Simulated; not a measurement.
Method: DFT PBEsol, scalar-relativistic, plane waves, PAW. Settings: cutoff 420 eV, Γ-centred meshes no coarser than 0.19 Å⁻¹ for metals and 0.3 Å⁻¹ for insulators (2π included), Gaussian smearing.

Temperature and zero-point effects are left out. Only the structures computed here compete, so a lower one can exist. The k mesh leaves about 4 meV/atom of noise in metals. No run is spin-polarised.

15 distinct structures were compared, and 3 of them are shown here.

(1) Which of these relaxed structures of As is the lowest in energy?
A.

```xyz
1
Lattice="2.8614 0.0000 0.0000 -1.4307 2.4780 0.0000 0.0000 0.0000 2.7025" Properties=species:S:1:pos:R:3 pbc="T T T"
As    0.0000    0.0000    0.0000
```

B.

```xyz
2
Lattice="1.8908 1.0916 3.3681 -1.8908 1.0916 3.3681 0.0000 -2.1833 3.3681" Properties=species:S:1:pos:R:3 pbc="T T T"
As    0.0000    0.0000    2.3258
As    0.0000    0.0000    7.7786
```

C.

```xyz
2
Lattice="2.9561 0.0000 0.0000 -1.4780 2.5600 0.0000 0.0000 0.0000 4.8575" Properties=species:S:1:pos:R:3 pbc="T T T"
As    0.0000    1.7067    1.2144
As    1.4780    0.8533    3.6431
```

Results:

(1) B. The R-3m (No. 166) one; the nearest of the others lies 233 meV/atom higher.

Timing: 20 of the runs behind this (PBEsol cell relaxation) needed 8.7 s to 5.6 min of wall time each (median 77 s), on 1 to 2 threads of Intel Xeon 6975P-C (Granite Rapids), where recorded. Some hosts were shared with other jobs. The program was a development build.
